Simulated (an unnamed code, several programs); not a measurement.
K2PtCl4 (started from an entry of an open crystallographic database), relaxed with r2SCAN in the unnamed code (plane waves, PAW): it is tetragonal, P4/mmm (No. 123); conventional cell a = 7.028 Å, c = 4.134 Å, 29.17 Å³ an atom. K is surrounded by 8 Cl at 3.24 Å; Pt is surrounded by 4 Cl at 2.31 Å; Cl is surrounded by 1 Pt at 2.31 Å and 4 K at 3.24 Å. The cell was then scaled with its shape and fractional coordinates held, which makes it stiffer than a relaxed compression. The values are computed, spin-unpolarised, and not measurements.

| V (Å³/atom) | E (meV/atom) |
| --- | --- |
| 27.419 | 13.97 |
| 29.170 | 0.00 |
| 30.045 | 2.86 |
| 30.920 | 10.86 |

Question: Pass a cubic E = c₀ + c₁u + c₂u² + c₃u³, with u = V − 29.389 Å³, through these points.

Answer: c₀ = 0.18, c₁ = +1.663, c₂ = 3.877, c₃ = -0.2645 (meV and Å³).

Question: Where is the minimum, and what bulk modulus follows?

Answer: dE/du = 0 at u = -0.210, so V₀ = 29.18 Å³. B = V₀ d²E/dV² = 29.18 × (2c₂ + 6c₃u) = 29.18 × 8.088 = 236 meV/Å³, and 1 meV/Å³ is 0.16022 GPa: 38 GPa. A third-order Birch-Murnaghan fit to all five points gives 29.17 Å³ and 37 GPa.

Question: Predict the energy and the pressure at the withheld volume, 28.295 Å³.

Answer: With u = -1.094: E ≈ 3.35 meV and P = −dE/dV ≈ +1.25 GPa. The run gives 3.30 meV and, from its stress, +1.24 GPa.

Run times: 5 of the runs behind this (r2SCAN single point; inputs of 7 atoms) took 12 s of wall time each, on 2 threads of Arm Neoverse V2. Launch command: `dft run input.yaml --threads 2 --pin off --max-ram 3686MiB --backend cpu --events-out ev --progress --plain --runs-dir out`. The hosts were shared, so the times are rough. The unnamed code was a development build.
